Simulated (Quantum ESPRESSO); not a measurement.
## TlBi2 under changes of volume

One of the cells (31.927 Å³/atom); the others are scaled copies at fixed shape and fractional positions:

```
Bi Tl
1.0
     5.70866    0.00000    0.00000
    -2.85433    4.94385    0.00000
     0.00000    0.00000    3.39376
Bi Tl
2 1
Direct
  0.33333 0.66667 0.50000
  0.66667 0.33333 0.50000
  0.00000 0.00000 0.00000
```

The cell is a database's computed one.

- Program: Quantum ESPRESSO 7.5
- Functional: LDA
- Potentials or basis: PseudoDojo 0.4.1 SR LDA standard
- Cutoff: 952 eV
- Density cutoff: 3810 eV
- k mesh: 6 × 6 × 8
- Occupations: fermi-dirac, width 0.05 eV
- Spin: no spin polarisation

```tsv
volume (Å³/atom)	energy over the lowest point (meV/atom)	pressure (GPa)
30.011	0.00	-0.6
30.650	4.59	-1.6
31.289	12.86	-2.5
31.927	24.39	-3.3
32.566	38.81	-3.9
33.204	55.79	-4.5
33.843	?	?
```

Q: What does the run at 33.843 Å³/atom give?

A: Energy over the lowest point 75.00 meV/atom; pressure -5.1 GPa.

Worked out: A Birch-Murnaghan fit of order 3 (a polynomial in V^(-2/3)) to the other rows has its minimum at 29.62 Å³/atom, just outside them, with B0 = V·E''(V) = 52 GPa and B' = 4.6 at fixed shape and positions, which overstates the stiffness. It gives 75.06 meV/atom at 33.843 Å³/atom, against the run's 75.00, and -dE/dV = -5.1 GPa, against -5.1.

Energies are extrapolated to zero smearing.

Cost: 7 timed runs behind this (LDA single point; inputs of 3 atoms) needed 48 to 50 s of wall time each (median 49 s), on 2 MPI ranks of Arm Neoverse V1. Launch command: `OMP_NUM_THREADS=1 mpirun -n 2 pw.x -nk 2 -in pw.in > pw.out`. The hosts were shared with other jobs, which can slow a run.
